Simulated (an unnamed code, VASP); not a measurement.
**SnGe3: VASP beside the unnamed code**

INCAR

```
SYSTEM = SnGe3
PREC = Accurate ; ENCUT = 520
EDIFF = 1E-7 ; ISMEAR = -1
SIGMA = 0.05 ; LREAL = .FALSE.
LASPH = .TRUE. ; NELM = 100
ALGO = Normal ; ISIF = 2
LWAVE = .FALSE. ; LCHARG = .FALSE.
GGA = PE ; NBANDS = 36
```

KPOINTS

```
Automatic mesh
0
G
  9 9 9
  0 0 0
```

POSCAR

```
SnGe3
1.0
   -2.1673572500      2.1673572500      4.4197975968
    2.1673572500     -2.1673572500      4.4197975968
    2.1673572500      2.1673572500     -4.4197975968
Sn Ge
1 3
Direct
    0.0000000000      0.0000000000      0.0000000000
    0.5000000000      0.5000000000      0.0000000000
    0.2500000000      0.7500000000      0.5000000000
    0.7500000000      0.2500000000      0.5000000000
```

Contents of input.yaml:

```yaml
crystal:
  lattice:
    - [-2.16735725, 2.16735725, 4.4197975968]
    - [2.16735725, -2.16735725, 4.4197975968]
    - [2.16735725, 2.16735725, -4.4197975968]
  atoms:
    - { symbol: Sn, position: [0.0, 0.0, 0.0] }
    - { symbol: Ge, position: [0.5, 0.5, 0.0] }
    - { symbol: Ge, position: [0.25, 0.75, 0.5] }
    - { symbol: Ge, position: [0.75, 0.25, 0.5] }
hamiltonian:
  xc: pbe
  pseudopotentials: { kind: paw }
kpoints:
  mp_grid: { grid: [9, 9, 9] }
scf:
  occupations: { method: fermi_dirac, width: 0.05 }
output:
  forces: true
  stress: true
  eigenvalues: true
```

Change from the starting cell: volume scaled by 0.98.

Alike in both runs: task single point; functional PBE; k mesh 9 × 9 × 9; occupations fermi-dirac, width 0.05 eV; no spin polarisation.

|  | VASP | unnamed code |
| --- | --- | --- |
| version | VASP 6.6.1 | unnamed code |
| potentials or method | VASP PAW PBE potentials, release 64 (Sn_d, Ge_d) | unnamed-code PAW |
| plane-wave cutoff (eV) | 520 | 420 |
| valence electrons in the cell | 56 | 56 |

|  | VASP | unnamed code | unnamed code less VASP |
| --- | --- | --- | --- |
| gap on the k mesh at the Fermi level (eV) | none | none | - |
| pressure (GPa) | 2.6 | 2.6 | 0.00 |
| largest component of the traceless stress (GPa) | 0.52 | 0.52 | -0.003 |

A gap of «none» marks a metal or a gap that the smearing closes. The functional is the same, so the differences come from potentials, cutoffs and numerics.

Time and hardware:

|  | VASP | unnamed code |
| --- | --- | --- |
| wall time | not given | 11 s |
| run on | 1 core | 2 threads |
| processor | Intel Xeon Platinum 8488C (Sapphire Rapids) | Intel Xeon at 2.5 GHz (Skylake/Cascade Lake) |
| launch command | `mpirun -np 1 vasp_std > vasp.out` | `dft run input.yaml --threads 2 --pin off --max-ram 5120MiB --backend cpu --events-out ev --progress --plain --runs-dir out` |

Each run was timed once on a host shared with other jobs, which can slow it. A time includes anything else that the run computed. The unnamed code was a development build. These times show the scale of the cost.
